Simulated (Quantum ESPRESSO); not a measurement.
# TiNi (Pm-3m) in Quantum ESPRESSO: equation of state, part 2 of 2

Quantum ESPRESSO 7.5. The steps go on from the part before.

### Step 8. Single point, PBE, collinear spin, ferromagnetic start, 14.14 Å³/atom

Input file pw.in:

```
&CONTROL
  calculation = 'scf'
  prefix = 'pwscf'
  outdir = './tmp'
  pseudo_dir = './pseudo'
  tprnfor = .true.
  tstress = .true.
  disk_io = 'nowf'
/
&SYSTEM
  ibrav = 0
  nat = 2
  ntyp = 2
  ecutwfc = 55
  ecutrho = 440
  nbnd = 25
  occupations = 'smearing'
  smearing = 'fd'
  degauss = 0.00367493
  nspin = 2
  starting_magnetization(1) = 0.0556
  starting_magnetization(2) = 0.0833
/
&ELECTRONS
  conv_thr = 4d-10
  electron_maxstep = 120
  mixing_beta = 0.3
/
ATOMIC_SPECIES
Ni    58.6934 ni_pbe_v1.4.uspp.F.UPF
Ti    47.8670 ti_pbe_v1.4.uspp.F.UPF
CELL_PARAMETERS angstrom
   3.0466705404    0.0000000000    0.0000000000
   0.0000000000    3.0466705404    0.0000000000
   0.0000000000    0.0000000000    3.0466705404
ATOMIC_POSITIONS crystal
Ni     0.0000000000    0.0000000000    0.0000000000
Ti     0.5000000000    0.5000000000    0.5000000000
K_POINTS automatic
9 9 9 0 0 0
```

Potentials or basis: SSSP 1.3 efficiency PBE.

Command:

```bash
$ OMP_NUM_THREADS=1 pw.x -in pw.in > pw.out
```

pw.out:

```text
This program is part of the open-source Quantum ESPRESSO suite
     for quantum simulation of materials; please cite
[... 9 lines left out ...]
     --------------------
     sticks:   dense  smooth     PW     G-vecs:    dense   smooth      PW
     Sum        1161     577    177                29711    10443    1839

     Using Slab Decomposition

     bravais-lattice index     =            0
     lattice parameter (alat)  =       5.7574  a.u.
     unit-cell volume          =     190.8416 (a.u.)^3
     number of atoms/cell      =            2
     number of atomic types    =            2
     number of electrons       =        30.00
     number of Kohn-Sham states=           25
     kinetic-energy cutoff     =      55.0000  Ry
     charge density cutoff     =     440.0000  Ry
     scf convergence threshold =      4.0E-10
     mixing beta               =       0.3000
     number of iterations used =            8  plain     mixing
     Exchange-correlation=  SLA  PW   PBX  PBC
                           (   1   4   3   4   0   0   0)

     celldm(1)=   5.757373  celldm(2)=   0.000000  celldm(3)=   0.000000
     celldm(4)=   0.000000  celldm(5)=   0.000000  celldm(6)=   0.000000

     crystal axes: (cart. coord. in units of alat)
               a(1) = (   1.000000   0.000000   0.000000 )
               a(2) = (   0.000000   1.000000   0.000000 )
               a(3) = (   0.000000   0.000000   1.000000 )

     reciprocal axes: (cart. coord. in units 2 pi/alat)
               b(1) = (  1.000000  0.000000  0.000000 )
               b(2) = (  0.000000  1.000000  0.000000 )
               b(3) = (  0.000000  0.000000  1.000000 )

     PseudoPot. # 1 for Ni read from file:
     ni_pbe_v1.4.uspp.F.UPF
     Pseudo is Ultrasoft + core correction, Zval = 18.0
     Generated by new atomic code, or converted to UPF format
     Using radial grid of  865 points,  6 beta functions with:
                l(1) =   0
                l(2) =   0
                l(3) =   1
                l(4) =   1
                l(5) =   2
                l(6) =   2
     Q(r) pseudized with 10 coefficients,  rinner =    0.980   0.980   0.980
                                                       0.980   0.980

     PseudoPot. # 2 for Ti read from file:
     ti_pbe_v1.4.uspp.F.UPF
     Pseudo is Ultrasoft + core correction, Zval = 12.0
     Generated by new atomic code, or converted to UPF format
     Using radial grid of  851 points,  6 beta functions with:
                l(1) =   0
                l(2) =   0
                l(3) =   1
                l(4) =   1
[... 59 lines left out ...]

     Dense  grid:    29711 G-vectors     FFT dimensions: (  40,  40,  40)

     Smooth grid:    10443 G-vectors     FFT dimensions: (  27,  27,  27)

     Check: negative core charge=   -0.000010
     Generating pointlists ...
     new r_m :   0.3572 (alat units)  2.0567 (a.u.) for type    1
     new r_m :   0.3572 (alat units)  2.0567 (a.u.) for type    2

     Initial potential from superposition of free atoms

     starting charge      27.0000, renormalised to      30.0000

     negative rho (up, down):  7.420E-04 6.279E-04
     Starting wfcs are   23 randomized atomic wfcs +    2 random wfcs

     Self-consistent Calculation

     iteration #  1     ecut=    55.00 Ry     beta= 0.30
     Davidson diagonalization with overlap
     ethr =  1.00E-02,  avg # of iterations =  5.4

     negative rho (up, down):  1.923E-04 1.778E-04
[... 367 lines left out ...]
     iteration # 32     ecut=    55.00 Ry     beta= 0.30
     Davidson diagonalization with overlap
     ethr =  1.74E-12,  avg # of iterations =  2.1

     negative rho (up, down):  2.738E-04 2.738E-04

     Magnetic moment per site  (integrated on atomic sphere of radius R)
     atom   1 (R=0.357)  charge= 17.0236  magn=  0.0000
     atom   2 (R=0.357)  charge= 10.0259  magn=  0.0000

     End of self-consistent calculation

 ------ SPIN UP ------------

          k = 0.0000 0.0000 0.0000 (  1357 PWs)   bands (ev):

   -88.1918 -48.5799 -48.5799 -48.5799 -41.9691 -18.0885 -18.0885 -18.0885
     7.6665  11.6634  11.6634  13.4136  13.4136  13.4136  15.7007  15.7007
    17.6875  17.6875  17.6875  23.5529  23.5529  23.5529  29.7593  29.7593
    32.7125
[... 234 lines left out ...]
   -88.1902 -48.5884 -48.5884 -48.5884 -41.9016 -18.2653 -18.2650 -18.2650
    12.5242  12.6092  12.6092  13.1877  13.2369  13.2369  14.2267  14.2267
    18.0288  18.0288  21.1592  21.6700  22.6422  22.6422  24.8417  24.8417
    25.4487

 ------ SPIN DOWN ----------

          k = 0.0000 0.0000 0.0000 (  1357 PWs)   bands (ev):

   -88.1917 -48.5798 -48.5798 -48.5798 -41.9691 -18.0885 -18.0885 -18.0885
     7.6665  11.6635  11.6635  13.4136  13.4136  13.4136  15.7008  15.7008
    17.6875  17.6875  17.6875  23.5528  23.5528  23.5528  29.7594  29.7594
    32.7126
[... 234 lines left out ...]
   -88.1901 -48.5883 -48.5883 -48.5883 -41.9016 -18.2653 -18.2650 -18.2650
    12.5242  12.6092  12.6092  13.1877  13.2369  13.2369  14.2267  14.2267
    18.0289  18.0289  21.1592  21.6701  22.6422  22.6422  24.8417  24.8417
    25.4487

     the Fermi energy is    15.2819 ev

!    total energy              =    -462.58156237 Ry
     estimated scf accuracy    <          3.5E-11 Ry
     smearing contrib. (-TS)   =      -0.00230273 Ry
     internal energy E=F+TS    =    -462.57925964 Ry

     The total energy is F=E-TS. E is the sum of the following terms:
     one-electron contribution =    -265.17497811 Ry
     hartree contribution      =     146.94224027 Ry
     xc contribution           =     -53.53826870 Ry
     ewald contribution        =    -290.80825311 Ry

     total magnetization       =     0.00 Bohr mag/cell
     absolute magnetization    =     0.00 Bohr mag/cell

     convergence has been achieved in  32 iterations

     negative rho (up, down):  2.738E-04 2.738E-04

     Forces acting on atoms (cartesian axes, Ry/au):

     atom    1 type  1   force =     0.00000000    0.00000000    0.00000000
     atom    2 type  2   force =     0.00000000    0.00000000    0.00000000

     Total force =     0.000000     Total SCF correction =     0.000000

     Computing stress (Cartesian axis) and pressure

     negative rho (up, down):  2.738E-04 2.738E-04
          total   stress  (Ry/bohr**3)                   (kbar)     P=      -53.66
  -0.00036474   0.00000000   0.00000000          -53.66        0.00        0.00
   0.00000000  -0.00036474   0.00000000            0.00      -53.66        0.00
   0.00000000   0.00000000  -0.00036474            0.00        0.00      -53.66

=------------------------------------------------------------------------------=
   JOB DONE.
=------------------------------------------------------------------------------=
```

Hardware: 1 thread of Arm Neoverse V2, shared host.

Results:

| Quantity | Value |
| --- | --- |
| Free energy | -6293.7428 eV |
| Pressure | -5.4 GPa |
| Band gap on the k mesh | none (metal or under the smearing width) |
| Net moment | 0.00 μB per cell |
| Absolute moment | 0.00 μB per cell |
| Valence electrons inside the program's atomic spheres | Ni 17.02; Ti 10.03 |

### Step 9. Equation of state, PBE, collinear spin, ferromagnetic start

Potentials or basis: SSSP 1.3 efficiency PBE.

No new run: the results of the series are fitted here.

Results:

```
Equilibrium volume                      : 13.65 Å³/atom
Bulk modulus                            : 159 GPa
Pressure derivative of the bulk modulus : 4.2
```

Energy against volume, from the lowest point:
| volume (Å³/atom) | energy (meV/atom) |
| --- | --- |
| 12.539 | 51.53 |
| 12.806 | 28.58 |
| 13.073 | 12.80 |
| 13.340 | 3.48 |
| 13.606 | 0.00 |
| 13.873 | 1.77 |
| 14.140 | 8.30 |
